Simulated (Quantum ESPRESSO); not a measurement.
In2Te3 under changes of volume

One of the cells (38.702 Å³/atom); the others are scaled copies at fixed shape and fractional positions:

```
Te In
1.0
    -2.23709    6.70678    3.22436
     2.23709   -6.70678    3.22436
     2.23709    6.70678   -3.22436
Te In
3 2
Direct
  0.37098 0.02343 0.34755
  0.97318 0.97318 0.00000
  0.67588 0.02343 0.65245
  0.07875 0.24005 0.83869
  0.40136 0.24005 0.16131
```

The cell is a database's computed one.

```yaml
Program: Quantum ESPRESSO 7.5
Functional: PBEsol
Potentials_or_basis: GBRV 1.5 PBEsol
Cutoff: 762 eV
Density_cutoff: 6095 eV
k_mesh: 7 × 7 × 7
Occupations: fermi-dirac, width 0.05 eV
Spin: no spin polarisation
```

```tsv
volume (Å³/atom)	energy over the lowest point (meV/atom)	pressure (GPa)
36.380	0.00	0.3
37.154	0.25	-0.5
37.928	?	?
38.702	11.62	-1.9
39.476	21.91	-2.5
40.250	34.81	-3.0
41.024	49.99	-3.4
```

**Question.** What does the run at 37.928 Å³/atom give?

**Answer.** Energy over the lowest point 4.27 meV/atom; pressure -1.2 GPa.

Worked out: A Birch-Murnaghan fit of order 3 (a polynomial in V^(-2/3)) to the other rows has its minimum at 36.71 Å³/atom with B0 = V·E''(V) = 40 GPa and B' = 4.9 at fixed shape and positions, which overstates the stiffness. It gives 4.27 meV/atom at 37.928 Å³/atom, against the run's 4.27, and -dE/dV = -1.2 GPa, against -1.2.

Energies are extrapolated to zero smearing.

Cost: 7 timed runs behind this (PBEsol single point; inputs of 5 atoms) took 4.5 to 5.2 min of wall time each (median 5 min), on 2 MPI ranks of AMD EPYC 7R43 (Zen 3). Launch command: `OMP_NUM_THREADS=1 mpirun -n 2 pw.x -nk 2 -in pw.in > pw.out`. The hosts were shared, so the times are rough.
